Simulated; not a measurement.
# Pressure against volume: YbO

Space group Fm-3m (No. 225). a = 4.860 Å, b = 4.860 Å, c = 4.860 Å, α = 90.00°, β = 90.00°, γ = 90.00°
| atom | site | symmetry | x | y | z |
| --- | --- | --- | --- | --- | --- |
| Yb | 4a | m-3m | 0.0000 | 0.0000 | 0.0000 |
| O | 4b | m-3m | 0.5000 | 0.0000 | 0.0000 |

The runs use the primitive cell with vectors (0.000, 2.430, 2.430), (2.430, 0.000, 2.430), (2.430, 2.430, 0.000) Å, to which the k mesh refers.

The geometry is COD entry 9008772, unchecked; take it as a test cell.

Semilocal functionals without a Hubbard term describe localised f shells poorly; where the shell is localised, the real material differs.

Spin–orbit coupling is left out, though it moves levels of the heavy atoms by tenths of an eV or more.

Levels of theory: DFT, PBE, all-electron LAPW, scalar-relativistic; DFT, PBE, PAW with the program's default frozen-core files, scalar-relativistic.

For LAPW: a Γ-centred 13×13×13 k mesh, Fermi–Dirac smearing of 0.05 eV, basis error target 0.25 meV/atom, no spin polarisation. PAW takes a cutoff of 420 eV at this cell. The runs share mesh, smearing and spin set-up. Plane-wave (PAW) pressures include the program's estimate of the Pulay term.

The cell above is scaled evenly, with fractional coordinates and shape held.

```json
{"V/V(cell)": "0.9405", "V (Å³/atom)": "13.495", "P, LAPW (GPa)": "4.35", "P, PAW (GPa)": "4.31"}
{"V/V(cell)": "0.9800", "V (Å³/atom)": "14.062", "P, LAPW (GPa)": "-0.54", "P, PAW (GPa)": "-0.56"}
{"V/V(cell)": "1.0000", "V (Å³/atom)": "14.349", "P, LAPW (GPa)": "-2.61", "P, PAW (GPa)": "-2.63"}
{"V/V(cell)": "1.0200", "V (Å³/atom)": "14.636", "P, LAPW (GPa)": "-4.50", "P, PAW (GPa)": "-4.52"}
{"V/V(cell)": "1.0600", "V (Å³/atom)": "15.210", "P, LAPW (GPa)": "-7.62", "P, PAW (GPa)": "-7.64"}
```

Q: What do Birch–Murnaghan fits to the pressures give?

A: LAPW: V0 = 13.99 Å³/atom, B0 = 111 GPa, B0′ = 4.6; PAW: V0 = 13.99 Å³/atom, B0 = 111 GPa, B0′ = 4.6.

PAW's V0 lies -0.02 % from the all-electron value and its B0 0.0 %. Symmetry fixes shape and coordinates here, so this is the relaxed modulus.

Run times: 10 timed runs behind this (inputs of 2 atoms) took 3.9 to 47 s of wall time each (median 24 s), on one thread (processor not recorded). The program was a development build.
